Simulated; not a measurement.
Relaxing LiTiTe2

The calculation used DFT PBE, scalar-relativistic, plane waves, PAW. Cutoff 420 eV, Γ-centred k mesh, Gaussian smearing, no spin polarisation in the final step.

A relaxed cell is given with its space group left out.

```xyz
4
Lattice="3.9302 0.0000 0.0000 -1.9651 3.4036 0.0000 0.0000 0.0000 6.9782" Properties=species:S:1:pos:R:3 pbc="T T T"
Li    0.0000    0.0000    3.4891
Ti    0.0000    0.0000    0.0000
Te    0.0000    2.2691    1.6725
Te    1.9651    1.1345    5.3057
```

Formation energies are uncorrected and refer to the elements' standard structures at the same level.

**Question.** What space group does it have?

**Answer.** P-3m1 (No. 164). Conventional cell: a = 3.930 Å, c = 6.978 Å. Li is coordinated by 6 Te at 2.91 Å; Ti has 6 Te at 2.82 Å; Te is coordinated by 3 Ti at 2.82 Å and 3 Li at 2.91 Å.

**Question.** What is its formation energy per atom?

**Answer.** -0.82 eV/atom.

**Question.** Is it a metal?

**Answer.** Yes, bands cross the Fermi level on the 12×12×8 mesh.

The final run used a 12×12×8 mesh on its 4-atom cell and 0.10 eV smearing. The k mesh leaves about 4 meV/atom of noise in metals. Spin–orbit coupling is left out.

Cost: 2 runs of about 2.6 core-minutes in all, on Arm Neoverse V1 (shared hosts).